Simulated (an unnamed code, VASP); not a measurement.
One calculation of AgI, two programs

```xyz
4
Lattice="4.4414 0.0000 0.0000 0.0000 4.4414 0.0000 0.0000 0.0000 6.6008" Properties=species:S:1:pos:R:3 pbc="T T T"
I     2.2207    0.0000    1.8428
I     0.0000    2.2207    4.7580
Ag    2.2207    2.2207    0.0000
Ag    0.0000    0.0000    0.0000
```

Change from the starting cell: volume scaled by 0.98.

Alike in both runs: task single point; functional PBE; k mesh 6 × 6 × 4; occupations fermi-dirac, width 0.05 eV; no spin polarisation.

|  | VASP | unnamed code |
| --- | --- | --- |
| version | VASP 6.6.1 | unnamed code |
| potentials or method | VASP PAW PBE potentials, release 64 (I, Ag) | unnamed-code PAW |
| plane-wave cutoff (eV) | 520 | 420 |
| valence electrons in the cell | 36 | 72 |

|  | VASP | unnamed code | unnamed code less VASP |
| --- | --- | --- | --- |
| gap on the k mesh at the Fermi level (eV) | 1.47 | 1.48 | +0.004 |
| least direct gap on the mesh (eV) | 1.47 | 1.48 | +0.004 |
| pressure (GPa) | 1.3 | 1.4 | +0.05 |
| rms of the force components (eV/Å) | 0.059 | 0.064 | +0.0047 |

Atom by atom the forces differ by 0.005 eV/Å (rms over components). With one functional, cell and mesh, what is left measures potentials, basis and numerics. The two sets of potentials don't hold the same shells in valence.

Caveats: spin-orbit coupling is left out, which moves the levels of the heavy elements; this functional lacks dispersion, which binds the layers, so the pressure and a relaxed spacing across them are unreliable.

Time and hardware:

- unnamed code: 4.7 s of wall time on 2 threads of an Intel Xeon at 2.7 GHz, started by `dft run input.yaml --threads 2 --pin off --max-ram 5120MiB --backend cpu --events-out ev --progress --plain --runs-dir out`.

Each run was timed once on a shared host, so it is rough. A time includes anything else that the run computed. The unnamed code was a development build. These times show the scale of the cost.
